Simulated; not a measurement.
# MnRh (P4/mmm): which electronic and magnetic state is lowest

One table from this session's results is given with a row withheld; the runs are named, their logs left out.

Computed with an electronic-structure code (DFT PBE, scalar-relativistic, plane waves, PAW, unless a step's input says otherwise).

2 further runs of the same task are left out: 1 that didn't finish, 1 set aside as unsound or not needed.

**The system as given**

The structure is tetragonal, space group P4/mmm (No. 123). Conventional cell: a = 2.779 Å, b = 2.779 Å, c = 3.560 Å, α = 90.00°, β = 90.00°, γ = 90.00°. Mn (site symmetry 4/mmm) has 8 Rh at 2.65 Å and 4 Mn at 2.78 Å as nearest neighbours. Rh (site symmetry 4/mmm) is surrounded by 8 Mn at 2.65 Å and 4 Rh at 2.78 Å.

As a file:

```cif
data_structure
_symmetry_space_group_name_H-M 'P 1'
_symmetry_Int_Tables_number 1
_cell_length_a 2.7789
_cell_length_b 2.7789
_cell_length_c 3.5600
_cell_angle_alpha 90.000
_cell_angle_beta 90.000
_cell_angle_gamma 90.000
_cell_volume 27.49
loop_
_atom_site_label
_atom_site_type_symbol
_atom_site_fract_x
_atom_site_fract_y
_atom_site_fract_z
_atom_site_occupancy
Mn1 Mn 0.00000 0.00000 0.00000 1
Rh1 Rh 0.50000 0.50000 0.50000 1
```

The cell is the deposited one, not relaxed. At PBE, an earlier run found 0.31 GPa for this cell of 13.746 Å³/atom (12×12×10 mesh), no gap, moments in the atoms' spheres Mn 3.23; Rh 0.08 μB.

The first run:

The input, input.yaml:

```yaml
crystal:
  lattice:
    - [2.7789289088, 0.0, 0.0]
    - [0.0, 2.7789289088, 0.0]
    - [0.0, 0.0, 3.5599990504]
  atoms:
    - { symbol: Mn, position: [0.0, 0.0, 0.0] }
    - { symbol: Rh, position: [0.5, 0.5, 0.5] }
basis:
  ecutwfc: 420
  ecutrho_ratio: 4
kpoints:
  mp_grid: { grid: [12, 12, 10] }
hamiltonian:
  xc: pbe
scf:
  occupations: { method: gaussian, width: 0.05 }
output:
  forces: true
  stress: true
  eigenvalues: true
```

The run is started by

```console
$ dft run input.yaml --threads 4 --pin off --max-ram 9216MiB --backend cpu --events-out ev --progress --plain --runs-dir out
```

Steps of the session up to this table: No spin polarisation; Antiferromagnetic, doubled cell, propagation vector (0, 0, 1/2); Antiferromagnetic, doubled cell, propagation vector (0, 1/2, 0); Antiferromagnetic, doubled cell, propagation vector (0, 1/2, 1/2); Small parallel starting moments.

One of the session's tables, all rows but one given; the rest of the session is left out.

It belongs to the step «The magnetic starts side by side». 

```
                                                            start  pressure (GPa)
                                                    ferromagnetic            0.31
                                             no spin polarisation          -20.37
  antiferromagnetic, doubled cell, propagation vector (0, 0, 1/2)               ?
  antiferromagnetic, doubled cell, propagation vector (0, 1/2, 0)           -1.50
antiferromagnetic, doubled cell, propagation vector (0, 1/2, 1/2)           -1.03
                                  small parallel starting moments            0.31
```

Q: Estimate the row for antiferromagnetic, doubled cell, propagation vector (0, 0, 1/2) from the others.

The run gave: pressure (GPa): 1.54. In the column «pressure (GPa)» it is the highest.

Propagation vectors are in units of the typed cell's reciprocal vectors.

To keep in mind: Only a few orders and starts were tried, so a lower state isn't excluded.

Cost: 6 of the runs behind this (PBE single point; inputs of 2 to 4 atoms) took 0.73 to 13 s of wall time each (median 4.3 s), on 4 threads of Intel Xeon 6975P-C (Granite Rapids). The hosts were shared with other jobs. The program was a development build.
